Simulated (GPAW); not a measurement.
Wanted: an ASE script for a GPAW 26.7.0 run.

```yaml
Task: single point
Functional: PBE
Potentials_or_basis: GPAW PAW data sets (gpaw-data 1.2.1)
Cutoff: 450 eV
Basis: pw
k_mesh: 9 × 9 × 5
Occupations: fermi-dirac, width 0.05 eV
Spin: no spin polarisation
Maxiter: 120
Convergence: default
```

The structure of MoPt lies in POSCAR:

```
MoPt
1.0
    2.8214747274      0.0000000000      0.0000000000
   -1.4107373637      2.4434687900      0.0000000000
    0.0000000000      0.0000000000      4.5270880000
Pt Mo
1 1
Direct
    0.3333333333      0.6666666667      0.5000000000
    0.6666666667      0.3333333333      0.0000000000
```

The cell comes from a database or a generator and needn't be the stable form of this composition.

One way to write it, as run:

run.py

```python
from ase.dft.bandgap import bandgap
from ase.io import read, write
from ase.units import GPa
from gpaw import GPAW, PW

atoms = read('POSCAR')

calc = GPAW(mode=PW(450),
            xc='PBE',
            kpts={'size': (9, 9, 5), 'gamma': True},
            occupations={'name': 'fermi-dirac', 'width': 0.05},
            nbands=28,
            maxiter=120,
            txt='gpaw.txt')
atoms.calc = calc
energy = atoms.get_potential_energy()
forces = atoms.get_forces()
stress = atoms.get_stress()
calc.write('gs.gpw')
write('result.traj', atoms)
print(f'Energy: {energy:.6f} eV')
print('Forces (eV/A):')
print(forces.round(4))
print('Stress (GPa):', (stress / GPa).round(3))
print('Fermi level:', round(calc.get_fermi_level(), 4), 'eV')
print(f'Gap: {bandgap(calc)[0]:.4f} eV, direct: {bandgap(calc, direct=True)[0]:.4f} eV')
```

Potentials or basis: GPAW PAW data sets (gpaw-data 1.2.1), pw.

The run is started by

```bash
$ OMP_NUM_THREADS=1 python run.py
```

Results of the run:

| Item | Value |
| --- | --- |
| Pressure | -2.7 GPa |
| Band gap on the k mesh | none (metal or under the smearing width) |

Caveat: the cutoff is short for stress and forces, so pressures can be off by a GPa or more.

Run time: 15 s on 1 thread of Arm Neoverse V1, with other jobs on the host, peak memory 0.14 GiB.
